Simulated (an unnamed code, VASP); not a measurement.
Two plane-wave programs on MgO2

```xyz
12
Lattice="4.8286 0.0000 0.0000 0.0000 4.8286 0.0000 0.0000 0.0000 4.8286" Properties=species:S:1:pos:R:3 pbc="T T T"
Mg    0.0000    0.0000    0.0000
Mg    2.4143    0.0000    2.4143
Mg    2.4143    2.4143    0.0000
Mg    0.0000    2.4143    2.4143
O     2.8461    4.3968    0.4318
O     4.3968    0.4318    2.8461
O     0.4318    2.8461    4.3968
O     1.9825    1.9825    1.9825
O     2.8461    2.8461    2.8461
O     4.3968    1.9825    0.4318
O     0.4318    4.3968    1.9825
O     1.9825    0.4318    4.3968
```

The cell is a database's computed one.

Alike in both runs: task band structure; functional r2SCAN; k mesh 6 × 6 × 6; occupations fermi-dirac, width 0.05 eV; no spin polarisation.

```csv
,VASP,unnamed code
version,VASP 6.6.1,unnamed code
potentials or method,"VASP PAW PBE potentials, release 64 (Mg, O)",unnamed-code PAW
plane-wave cutoff (eV),520,500
valence electrons in the cell,56,88
```

The unnamed code gave:

- gap on the k mesh at the Fermi level (eV): 4.65
- least direct gap on the mesh (eV): 4.78
- gap along the band path (eV): 4.63
- pressure (GPa): 0.2
- rms of the force components (eV/Å): 0.099

Task: Estimate VASP's values.

Result: gap on the k mesh at the Fermi level (eV): 4.61; least direct gap on the mesh (eV): 4.74; gap along the band path (eV): 4.59; pressure (GPa): -0.2; rms of the force components (eV/Å): 0.023.

Atom by atom the forces differ by 0.122 eV/Å (rms over components). With one functional, cell and mesh, what is left measures potentials, basis and numerics. The two sets of potentials don't hold the same shells in valence.

Caveats: the PAW data sets were made with another functional, which shifts forces and pressure a little (VASP); the PAW data sets come from PBE, with cores solved anew for the run's functional, which leaves a small shift of forces and pressure (unnamed code). r2SCAN opens gaps a little over a GGA but as a rule still falls short of measured ones.

Cost of the runs:

- unnamed code: 20 s of wall time on 4 threads of an Arm Neoverse V1, started by `dft run input.yaml --threads 4 --pin off --max-ram 11264MiB --backend cpu --events-out ev --progress --plain --runs-dir out`.

Each run was timed once on a host shared with other jobs, which can slow it. A run may also have computed things that aren't shown. The unnamed code was a development build. These times show the scale of the cost.
